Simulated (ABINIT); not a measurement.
InTe in ABINIT: the effect of functional

Crystal: InTe.

```xyz
2
Lattice="3.8824 0.0000 0.0000 0.0000 3.8824 0.0000 0.0000 0.0000 3.8824" Properties=species:S:1:pos:R:3 pbc="T T T"
Te    1.9412    1.9412    1.9412
In    0.0000    0.0000    0.0000
```

The cell comes from a database or a generator and needn't be the stable form of this composition.

Alike in all runs:

| Quantity | Value |
| --- | --- |
| Program | ABINIT 10.8.3 (patched build) |
| Task | single point |
| Potentials or basis | JTH PAW PBE v2.0 |
| Cutoff | 707 eV |
| k mesh | 7 × 7 × 7 |
| Occupations | fermi-dirac, width 0.05 eV |
| Spin | no spin polarisation |

| functional | pressure (GPa) |
| --- | --- |
| LDA | -4.0 |
| PBEsol | -2.9 |
| RPBE | 1.2 |
| BLYP | 4.2 |
| AM05 | -2.8 |
| revPBE | 0.8 |
| PW91 | ? |
| WC | -2.7 |

Q: What does the run with functional PW91 give?

A: Pressure -0.1 GPa.

Caveats: the PAW data sets were made with another functional, which shifts forces and pressure a little.

Runs at the PBE level aren't shown here.

Timing: 8 timed runs behind this (inputs of 2 atoms) took 27 to 35 s of wall time each (median 34 s), on one thread of Arm Neoverse N1. For example: LDA single point, 27 s; revPBE single point, 33 s; PBEsol single point, 35 s; BLYP single point, 35 s. Each time covers all that its run computed. The hosts were shared, so the times are rough.
